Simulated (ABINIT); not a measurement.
**ZrPbO3: band structure with PBEsol**

The system is ZrPbO3.

```
Pb Zr O
1.0
     4.20893    0.00000    0.00000
     0.00000    4.20893    0.00000
     0.00000    0.00000    4.20893
Pb Zr O
1 1 3
Direct
  0.50000 0.50000 0.50000
  0.00000 0.00000 0.00000
  0.00000 0.50000 0.00000
  0.00000 0.00000 0.50000
  0.50000 0.00000 0.00000
```

The cell is a database's computed one.

```yaml
Program: ABINIT 10.8.3 (patched build)
Task: band structure
Functional: PBEsol
Potentials_or_basis: JTH PAW PBE v2.0
Cutoff: 626 eV
k_mesh: 6 × 6 × 6
Occupations: fermi-dirac, width 0.05 eV
Spin: no spin polarisation
Fine-grid_cutoff: 1224.51 eV
```

```yaml
Pressure: -7.7 GPa
Band_gap_on_the_k_mesh: 2.18 eV, indirect (least direct gap 2.33 eV)
Band_gap_along_the_path: 2.18 eV, indirect (least direct gap 2.33 eV)
Valence_electrons_inside_the_program's_atomic_spheres: Pb 11.20; Zr 8.94; O 4.52
```

Levels at the corners of the path, in eV from the valence-band top:
```tsv
point	band 19	band 20	band 21	band 22	band 23	band 24	band 25	band 26
Γ	-0.96	-0.46	-0.46	-0.46	3.54	3.54	3.54	6.11
X	-1.20	-0.49	-0.49	-0.15	2.18	3.59	4.84	4.84
M	-1.98	-1.68	-0.88	0.00	4.11	4.20	4.20	5.62
Γ	-0.96	-0.46	-0.46	-0.46	3.54	3.54	3.54	6.11
R	-3.53	-0.02	-0.02	-0.02	5.37	5.37	5.37	6.87
X	-1.20	-0.49	-0.49	-0.15	2.18	3.59	4.84	4.84
```

Run time: 3.5 min on 1 thread of Arm Neoverse V1, on a shared host, peak memory 0.17 GiB.

Caveat: the PAW data sets were made with another functional, which shifts forces and pressure a little; spin-orbit coupling is left out, which as a rule narrows the gap of such compounds by several tenths of an eV. A hybrid or GW would open this gap; PBEsol tends to underestimate it.
